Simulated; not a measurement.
## ThGeO4: O-17 nuclear quadrupole resonance

Cell: a measured structure from the Crystallography Open Database (COD), its atoms then relaxed with PBE in this cell.

```cif
data_ThGeO4
_symmetry_space_group_name_H-M 'I4_1/amd:1'
_symmetry_Int_Tables_number 141
_cell_length_a 7.2300
_cell_length_b 7.2300
_cell_length_c 6.5390
_cell_angle_alpha 90.000
_cell_angle_beta 90.000
_cell_angle_gamma 90.000
loop_
_atom_site_label
_atom_site_type_symbol
_atom_site_symmetry_multiplicity
_atom_site_Wyckoff_symbol
_atom_site_fract_x
_atom_site_fract_y
_atom_site_fract_z
Th Th 4 a 0.0000 0.0000 0.0000
Ge Ge 4 b 0.0000 0.0000 0.5000
O O 16 h 0.0000 0.1835 0.3217
```

One atom of each set is listed; the run and its k-mesh use a cell of 12 atoms with edges of 6.07, 6.07, 6.07 Å.

The numbers come from a DFT calculation (PBE, plane waves and PAW, scalar-relativistic, 420 eV cutoff, Γ-centred 5×5×5 k-points, Fermi–Dirac smearing 0.02 eV).

O-17: I = 5/2, Q = -25.58 mb (year-2017 value). Static lattice, zero field.

Question: At which frequencies do the O-17 NQR lines lie?

Answer: For I = 5/2 and η = 0 the lines are 3|C_Q|/20 and twice that; η pulls their ratio below 2.

```
site  atoms  V_zz (10²¹ V/m²)  C_Q (MHz)     η  line frequencies (MHz)
   O      8              8.84      -5.47  0.11             0.831, 1.64
```

At O V_zz points along its bond to Ge (within 5°).

At this cell the PBE pressure is 5 GPa, so with PBE the cell would grow if it were relaxed.

Timing: a run of the calculation behind this (12 atoms in its input) took 48 s on one thread of Arm Neoverse V1. Command: `dft run input.yaml --threads 1 --pin off --max-ram 3072MiB --backend cpu --events-out ev --progress --plain --runs-dir out`. The host was shared with other jobs. The program was a development build.
